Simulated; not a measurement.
## HfO2: Sc on a Hf site

All numbers are calculated (PBEsol, collinear spin where a state has unpaired electrons to hold, no spin-orbit coupling; PAW set soft_2, 420 eV, k-mesh 2×2×2 shifted by half a step), not measured.

The relaxed host crystal (Kohn–Sham gap 3.97 eV over the whole zone):

```
Hf O
1.0
     5.09568    0.00000   -0.00192
     0.00000    5.17706    0.00000
    -0.87839    0.00000    5.19689
Hf O
4 8
Cartesian
  0.7902 2.3662 3.6798
  2.9879 4.9547 4.1136
  3.4271 2.8109 1.5152
  1.2294 0.2224 1.0814
  1.4176 3.8404 5.0921
  2.3605 1.2519 2.7014
  2.7996 1.3366 0.1029
  1.8568 3.9252 2.4936
  0.0636 1.7464 1.7714
  4.5929 4.3350 0.8252
  4.1537 3.4306 3.4236
  -0.3756 0.8421 4.3698
```

Supercell of 24 atoms, rows of the matrix [[1,0,1],[-1,1,0],[-1,-1,0]] times the cell vectors; Sc on a Hf site at (0.277, 0.457, 0.708) in fractions of the cell above. Atoms are relaxed at the host's cell; charged cells sit in a uniform background. The cell loses 1 of its 8 Hf, so this is a heavily doped crystal.

The defect was relaxed in the charges 0, -1. Distances from the Sc atom (Å), by shell of the perfect crystal:

| shell | perfect crystal | state A | state B |
| --- | --- | --- | --- |
| 2 O | 2.04 | 2.06 | 2.05 |
| 3 O | 2.14 (2.13 to 2.16) | 2.18 (2.16 to 2.20) | 2.18 (2.14 to 2.22) |
| 2 O | 2.23 | 2.26 (2.25 to 2.28) | 2.29 (2.28 to 2.30) |

| state | moment of the cell (μB) | moment on Sc (μB) | gap of the cell on the mesh (eV) | carriers |
| --- | --- | --- | --- | --- |
| A | 0.50 | 0.00 | 0.00 | in a band of the host or near its edge |
| B | 0.00 | 0.00 | 4.23 | none in the bands |

On this mesh the host's own supercell has a gap of 4.31 eV.

Q: Which state has which charge?

A: A has charge 0; B has charge -1.

Q: What do these numbers say about the valence and the carriers?

A: At charge 0 a carrier lies in a band of the host or at its edge (levels aligned by the semicore states), so it isn't shown to be bound to the defect (semilocal functionals spread carriers too far and can miss a bound one), and no level is taken from that state.

No formation energy is given, since the neutral cell holds a carrier in a band.

Caveats: semilocal functionals make gaps too small, which shifts levels too; small supercell, so energies and levels can be off by tenths of an eV; only one start was made, so other minima are possible.

Substituting Sc for Hf leaves the crystal one valence electron short, and the numbers fit Sc(III) with an empty 3d shell in both charges. The missing electron in the neutral cell is therefore a hole in the mainly O 2p valence band, not a sign of Sc(IV). Its moment of 0.50 μB, below that of one fully polarised hole, suggests partly spin-polarised band filling. Adding an electron fills the hole and restores a gap of 4.23 eV, close to the host's 4.31 eV on the same mesh, as expected for an ionised acceptor.

All three Sc–O shells are longer than in the perfect crystal in both states, because Sc(III) is larger than Hf(IV) and attracts the oxide ions less strongly. The two charges differ little in geometry, mainly in the outermost shell, which fits a hole spread over the oxygen sublattice. In real Sc-doped hafnia, oxygen vacancies commonly compensate the acceptors, so the neutral cell doesn't establish p-type conduction.

Cost: 6 of the runs behind this took 2.3 s to 2.6 min of wall time each (median 24 s), on 8 threads of Arm Neoverse V2. Of these: PBEsol single point (24 atoms), 2.3 s; PBEsol cell relaxation (12 atoms), 26 s; PBEsol relaxation (2 runs, 24 atoms), 21 to 60 s each; PBEsol phonon run, 2.6 min. Launch command: `dft run input.yaml --threads 8 --pin off --max-ram 16384MiB --backend cpu --events-out ev --progress --plain --runs-dir out`. The times give a sense of scale, and aren't a controlled comparison. The machines were shared, so the times are rough. The program was a development build.
